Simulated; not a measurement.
# SnCl4: which input changes reach the field gradients?

Cell: a Materials Project structure (computed, not necessarily an observed phase), taken as it stands.

Space group P2_1/c (No. 14); a = 9.9677, b = 6.7874, c = 10.0888 Å, β = 102.99°.

```
site  Wyckoff  site symmetry       x       y       z
  Sn       4e              1  0.2519  0.9241  0.1289
 Cl5       4e              1  0.3086  0.0838  0.9483
 Cl9       4e              1  0.4379  0.5728  0.8112
Cl13       4e              1  0.1894  0.8952  0.5695
Cl17       4e              1  0.0711  0.4156  0.6891
```

One atom of each set is listed.

Reference run. Computed with an electronic-structure code: DFT, PBE, plane waves and PAW, scalar-relativistic, 420 eV cutoff, Γ-centred 3×4×3 k-points, Fermi–Dirac smearing 0.02 eV.

It gives V_zz (10²¹ V/m²) Cl5 25.5 (η 0.02), Sn 0.57 (η 0.80), among others. Each of these runs changes the input as listed (caps on SCF iterations aside):

A. accuracy: not typed → low; scf.lower_state_search: not typed → standard
B. scf.mixing.preconditioner: not typed → resta
C. total_charge: not typed → -1

Task: Which of these changes matter for the gradients?

Result: 

```json
{"run": "A", "Cl5 V_zz (η)": "25.5 (0.02)", "Sn V_zz (η)": "0.57 (0.80)", "largest change of a gradient tensor, all atoms": "0.00", "note": "converged"}
{"run": "B", "Cl5 V_zz (η)": "25.5 (0.02)", "Sn V_zz (η)": "0.57 (0.80)", "largest change of a gradient tensor, all atoms": "0.00", "note": "converged"}
{"run": "C", "Cl5 V_zz (η)": "22.6 (0.02)", "Sn V_zz (η)": "0.58 (0.77)", "largest change of a gradient tensor, all atoms": "2.83", "note": "converged; cell charge -1 on a uniform background; no gap left; odd number of electrons without spin polarisation"}
```

Run C moves them most, on Cl13 (V_zz from 25.5 to 22.6).

On the reference run: The largest force is 0.3 eV/Å, so the atoms aren't at the calculated equilibrium and relaxing them would move these values. Without spin–orbit coupling (the program notes it for Sn) the gradients can shift by some per cent, and by up to a factor of two, as the program warns.

Run times: 4 timed runs behind this (inputs of 20 atoms) took 98 s to 2 min of wall time each, on one thread of Arm Neoverse V1. Launch command: `dft run input.yaml --threads 1 --pin off --max-ram 3072MiB --backend cpu --events-out ev --progress --plain --runs-dir out`. The hosts were shared, and the program was a development build.
